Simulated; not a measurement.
# SiC: the equilibrium cell

The task: find the equilibrium cell of SiC, and whether it has a gap.

Computed with an electronic-structure code (DFT r2SCAN, scalar-relativistic, plane waves, PAW, unless a step's input says otherwise).

## 1. The starting structure

Symmetry: P6_3mc, No. 186, hexagonal system. Conventional cell: a = 3.077 Å, b = 3.077 Å, c = 15.098 Å, α = 90.00°, β = 90.00°, γ = 120.00°. Around Si (site symmetry 3m) lie 4 C at 1.88 to 1.89 Å. Si (site symmetry 3m) is surrounded by 4 C at 1.89 Å. C (site symmetry 3m) has 4 Si at 1.88 to 1.89 Å as nearest neighbours. C (site symmetry 3m) has 4 Si at 1.89 Å as nearest neighbours.

Structure file:

```
CELL_PARAMETERS angstrom
3.07662 0.00000 0.00000
-1.53831 2.66443 0.00000
0.00000 0.00000 15.09808
ATOMIC_POSITIONS crystal
Si 0.33333 0.66667 0.83299
Si 0.66667 0.33333 0.33299
Si 0.66667 0.33333 0.66650
Si 0.33333 0.66667 0.16650
Si 0.00000 0.00000 0.49973
Si 0.00000 0.00000 0.99973
C 0.00000 0.00000 0.87437
C 0.00000 0.00000 0.37437
C 0.33333 0.66667 0.70800
C 0.66667 0.33333 0.20800
C 0.66667 0.33333 0.54152
C 0.33333 0.66667 0.04152
```

The structure comes from the Materials Project (structure only).

(A quick probe on a coarse mesh, which set the mesh and smearing, is not shown.)

## 3. Relaxing cell and atoms

Input file input.yaml:

```yaml
crystal:
  lattice:
    - [3.07662101, 0.0, 0.0]
    - [-1.53831051, 2.66443195, 0.0]
    - [0.0, 0.0, 15.09808432]
  atoms:
    - { symbol: Si, position: [0.33333333, 0.66666667, 0.83298615] }
    - { symbol: Si, position: [0.66666667, 0.33333333, 0.33298615] }
    - { symbol: Si, position: [0.66666667, 0.33333333, 0.6665006] }
    - { symbol: Si, position: [0.33333333, 0.66666667, 0.1665006] }
    - { symbol: Si, position: [0.0, 0.0, 0.49972942] }
    - { symbol: Si, position: [0.0, 0.0, 0.99972942] }
    - { symbol: C, position: [0.0, 0.0, 0.87436641] }
    - { symbol: C, position: [0.0, 0.0, 0.37436641] }
    - { symbol: C, position: [0.33333333, 0.66666667, 0.70799678] }
    - { symbol: C, position: [0.66666667, 0.33333333, 0.20799678] }
    - { symbol: C, position: [0.66666667, 0.33333333, 0.54152164] }
    - { symbol: C, position: [0.33333333, 0.66666667, 0.04152164] }
basis:
  ecutwfc: 500
kpoints:
  mp_grid: { grid: [12, 12, 2] }
hamiltonian:
  xc: r2scan
scf:
  occupations: { method: gaussian, width: 0.02 }
output:
  forces: true
  stress: true
  eigenvalues: true
relax:
  adjacent_minimum: "off"
  f_tol: 0.005
  max_steps: 80
  cell: { stress_tol: 0.05 }
```

Run with:

```bash
dft run input.yaml --threads 8 --pin off --max-ram 20480MiB --backend cpu --events-out ev --progress --plain --runs-dir out
```

**Question.** What will these runs give? Wanted: relaxed cell; volume; formation energy; energy, smearing taken to zero; gap on the mesh; remaining pressure.

As calculated:

| quantity | value |
| --- | --- |
| relaxed cell | a = 3.078 Å, b = 3.078 Å, c = 15.107 Å, α = 90.00°, β = 90.00°, γ = 120.00° |
| space group (0.01 Å) | P6_3mc (No. 186) |
| volume | 10.33 Å³/atom |
| formation energy (elements from runs with the same settings, not shown) | -0.30 eV/atom |
| energy, smearing taken to zero | -445.6672 eV/atom |
| gap on the mesh | 2.39 eV |
| remaining pressure | 0.00 GPa |

**Reading.** Relaxation left the volume within 0.5 % of the start. Against the measured lattice constant a of SiC, 3.0806 Å (300 K; a printed reference work, textbook), the calculated 3.078 Å is off by -0.1 %. Measured lattice constant c of SiC: 15.1173 Å (300 K; a printed reference work, textbook). This calculation gives 15.107 Å (-0.1 %). That is the cell relaxed with r2SCAN, without thermal expansion or zero-point motion. The mesh shows a gap of 2.39 eV. 

These are semilocal Kohn-Sham gaps, which aren't the measured quantity. Such gaps usually fall short of the measured ones.

**Sources of the measured values.**

The hexagonal space group P6₃mc covers several stackings of SiC, so each value below belongs to the polytype named.

For 6H at 292 K, polarised infrared reflectance puts the E1(TO) mode at 797.5 cm⁻¹ and the LO mode for E ⊥ c at a wavelength of 10.26 µm [2]. The TO value is a one-oscillator fit to a gray crystal, with reflectance scaled to a 97% maximum; the colour is linked to impurities that should not affect the main band [2].

For E ∥ c, A1(TO) is fitted at 787.8 cm⁻¹; its position is hard to constrain but clearly below that for E ⊥ c [2]. The corresponding A1(LO) is 966.9 cm⁻¹ with one oscillator and 968.9 cm⁻¹ with four [2]. Compiled 6H dielectric constants along c are 10.03 (static) and 6.70 (high-frequency) [3]. Their ratio, about 1.5, matches the squared LO/TO frequency ratio; this is a consistency check rather than independent support, since static constants of SiC are commonly derived from phonon frequencies by this very relation.

The four-oscillator fit adds weak features at 836.0 (broad), 883.7 and 888.5 cm⁻¹; the source suggests that impurities are connected with the strength of the folded modes [2]. A synthetic moissanite gem shows a further weak mode at 970.0 cm⁻¹ for E ⊥ c, which the source finds consistent with zone folding [2].

Hard X-ray photoemission from n-type 4H wafers, through about 10 nm of annealed SiO₂ on the Si face, gives C 1s at 282.7 eV, alike for four annealing atmospheres [6]. For the N₂-annealed sample, Si 1s lies at 1840.5 ± 0.1 eV, and Si 2s at 151.8 and 151.9 ± 0.1 eV with 6 and 4 keV photons [6]. These energies depend on the Fermi level, so splittings compare better with theory than absolute positions.

Compiled 6H bond lengths are 1.886 Å (three bonds) and 1.894 Å (along the stacking axis) [7]. Compiled cyclotron-resonance masses for 6H are 0.66 ± 0.02 (perpendicular) and 1.85 ± 0.03 m₀ (parallel) for holes, and 0.48 ± 0.02 m₀ for electrons (perpendicular) [8].

The compiled 6H indirect gap, 3.02 eV, is labelled room temperature [4] but matches the known low-temperature excitonic gap. Zero-point motion and exciton binding both place such an edge below a static quasiparticle gap.

Raman lines of a natural 6H grain from siliceous breccia include A1(LO) at 963.0 ± 0.3 cm⁻¹, below both infrared results, and E2(TO) at 762.0 and 783.0 ± 0.3 cm⁻¹ [1]. The E2 lines are unusual, lying some 5 cm⁻¹ below their customary positions.

Several compiled values are doubtful. The 4H c axis of 10.053 Å [3] is roughly 0.3% short. The 6H expansion along a, 4.3 × 10⁻⁶ /K [5], is too high for room temperature, where about 3 × 10⁻⁶ /K is usual. The 4H exciton binding energy of 35 meV [9] compares with a usual 20 meV. The 6H "optical phonon energy" of 0.104 eV [10] falls between the zone-centre TO and LO energies and represents neither.

Sources

[1] "Insight into the structural, elastic and electronic properties of a new orthorhombic 6O-SiC polytype" (2020, doi:10.1038/s41598-020-64415-4)
[2] "Optical properties of silicon carbide for astrophysical applications I. New laboratory infrared reflectance spectra and optical constants" (2008, arXiv:0803.1210)
[3] a printed reference work, on basic parameters of silicon carbide polytypes
[4] a printed reference work, on semiconductor band gaps, excitons and lattice parameters
[5] a printed reference work, on material properties of III-nitride semiconductors and SiC
[6] "Effects of nitridation on SiC/SiO$_2$ structures studied by hard X-ray photoelectron spectroscopy" (2019, arXiv:1912.06592)
[7] a printed reference work, on structural, mechanical and thermal properties of silicon carbide polytypes
[8] a printed reference work, on effective masses and transport in group IV semiconductors
[9] a printed reference work, on zinc oxide ultraviolet photodetectors and wide-gap semiconductors
[10] a printed reference work, on MESFET devices and semiconductor material properties

From a printed reference work, textbook, for a bulk crystal of SiC at 300 K: lattice constant a 3.0806 Å; lattice constant c 15.1173 Å.

Wall time of the runs with 12 atoms in the input: r2SCAN single point, 5.5 s; r2SCAN cell relaxation, 41 s. They ran on 8 threads of AMD EPYC (Zen 3). This isn't a like-for-like benchmark. The hosts were shared with other jobs. The program was a development build.
